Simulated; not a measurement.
MgO$_{2}$ (R-3m), symmetry broken, then relaxed

Theory: DFT PBEsol, scalar-relativistic, plane waves, PAW. Settings: plane waves to 420 eV, k-mesh 12×12×12 (Γ-centred), Gaussian smearing 0.05 eV. No spin polarisation. Energies are free energies at this smearing, counted from the undisturbed cell; pressure is positive in compression.

Zero of the scan (relaxed at this level; it needn't be the usual structure):

```yaml
crystal:
  lattice:
    - [1.58382, 0.91442, 3.45737]
    - [-1.58382, 0.91442, 3.45737]
    - [0.00000, -1.82884, 3.45737]
  atoms:
    - { symbol: Mg, position: [0.00000, 0.00000, 0.00000] }
    - { symbol: O, position: [0.42914, 0.42914, 0.42914] }
    - { symbol: O, position: [0.57086, 0.57086, 0.57086] }
```

The atoms are displaced (Å, in the unstrained cell):

```
atom ux uy uz
 Mg1  -0.146  -0.498   0.123
  O2   0.073   0.249  -0.061
  O3   0.073   0.249  -0.061
```

Cell and atoms are then relaxed.

Question: Does the relaxation return to the undisturbed structure?

Answer: Yes (up to a choice of domain or origin): same space group and volume, and an energy 0.0 meV/atom from it. The disturbance itself cost 1013.1 meV/atom. The final space group reads R-3m (tolerance 0.05 Å) and the volume changes by -0.03 %.

Final structure:

```
Mg O
1.0
     1.58344    0.91444    3.45741
    -1.58368    0.91432    3.45755
    -0.00022   -1.82846    3.45740
Mg O
1 2
Direct
  0.00000 0.00000 0.00001
  0.42919 0.42910 0.42916
  0.57082 0.57091 0.57083
```

The relaxation, step by step (energy from the first step; small jumps at an unchanged geometry come where the plane waves are selected anew for the new cell):

```csv
step,ΔE (meV/atom),largest force component (eV/Å),pressure (GPa)
1,0.0,7.247,44.28
2,-417.6,4.337,24.62
3,-747.3,3.084,16.29
4,-959.7,1.168,7.33
5,-1012.0,0.282,-0.99
6,-1013.1,0.091,0.10
7,-1013.2,0.002,0.00
8,-1013.1,0.002,0.01
9,-1013.1,0.001,0.01
10,-1013.1,0.001,0.02
```

Wall times with 3 atoms in the input, where recorded: PBEsol single point (2 runs), 2.1 to 18 s each on 1 to 2 threads; PBEsol cell relaxation, 3 min on 2 threads. They ran on Intel Xeon 6975P-C (Granite Rapids) or Intel Xeon Platinum 8259CL (Skylake/Cascade Lake). Launch command of the longest: `dft run input.yaml --threads 2 --pin off --max-ram 5120MiB --backend cpu --events-out ev --progress --plain --runs-dir out`. This isn't a like-for-like benchmark. The hosts were shared, and the program was a development build.
